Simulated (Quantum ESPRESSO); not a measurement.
## TiSi: zone-centre phonons under several settings

```
Ti Si
1.0
     1.81618   -2.11762    0.00000
     1.81618    2.11762    0.00000
     0.00000    0.00000    3.80393
Ti Si
1 1
Direct
  0.50000 0.50000 0.00000
  0.00000 0.00000 0.50000
```

The cell comes from a database or a generator and needn't be the stable form of this composition.

All runs used Quantum ESPRESSO 7.5; k mesh 10 × 10 × 7; relaxed cell; no spin polarisation; cutoff 612 eV.

| level | potentials | occupations | volume (Å³/atom) | lowest optical mode without the field (cm⁻¹) | highest optical mode without the field (cm⁻¹) |
| --- | --- | --- | --- | --- | --- |
| PBEsol | GBRV 1.5 PBEsol | cold, width 0.272 eV | 14.11 | 139 | 365 |
| PBE | GBRV 1.5 PBE | cold, width 0.2 eV | ? | ? | ? |
| LDA | GBRV 1.5 LDA | methfessel-paxton, width 0.272 eV | 13.75 | 139 | 371 |

Problem. What stands in the row left open?

Solution. Volume 14.62 Å³/atom; lowest optical mode without the field 118 cm⁻¹; highest optical mode without the field 356 cm⁻¹.

Caveats: the mesh is thin for the phonons of a metal.

For the row left open. Caveat: the mesh is thin for the phonons of a metal.

Wall times: PBE phonon run, 7 min; PBEsol phonon run, 7.7 min; LDA phonon run, 8 min. They ran on one thread of Arm Neoverse V2. This isn't a like-for-like benchmark. The hosts were shared with other jobs.
